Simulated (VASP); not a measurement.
Crystal: Nd.

```
Nd
1.0
     0.00000    2.60492    2.60492
     2.60492    0.00000    2.60492
     2.60492    2.60492    0.00000
Nd
1
Direct
  0.00000 0.00000 0.00000
```

This isn't the form of Nd at room conditions, which is double hcp.

- Program: VASP 6.6.1
- Task: single point
- Functional: PBE
- Potentials or basis: VASP PAW PBE potentials, release 64 (Nd)
- Cutoff: 520 eV
- k mesh: 9 × 9 × 9
- Occupations: fermi-dirac, width 0.05 eV
- Spin: collinear spin, ferromagnetic start
- Starting moments: [3.0] μB

On this cell: pressure -0.2 GPa; net moment 4.18 μB per cell; site moments Nd +3.38 μB; band gap on the k mesh none (metal or under the smearing width).

The same run follows on a disturbed copy (cell strained at random at fixed volume):

```
CELL_PARAMETERS angstrom
-0.02405 2.62729 2.54351
2.58449 -0.04135 2.56081
2.57775 2.63785 -0.03461
ATOMIC_POSITIONS crystal
Nd 0.99613 0.99627 0.99276
```

Task: What does the disturbed cell give?

Result: The energy (extrapolated to zero smearing) moves by +2.5 meV/atom; pressure -0.2 GPa; net moment 4.18 μB per cell; site moments Nd +3.38 μB; band gap on the k mesh none (metal or under the smearing width).

Stress tensor (GPa, compression positive):
```
-0.13  0.25  0.14
 0.25 -0.49  0.43
 0.14  0.43 -0.01
```

Caveats: the magnetic or orbital state may not be the lowest; spin-orbit coupling is left out, which moves the levels of the heavy elements.

Of two timed runs behind this (PBE single point), the shorter took 72 s of wall time and the longer 12 min, on one MPI rank of Intel Xeon Platinum 8559C (Emerald Rapids). Launch command: `mpirun -np 1 vasp_std > vasp.out`. The hosts were shared with other jobs, which can slow a run.
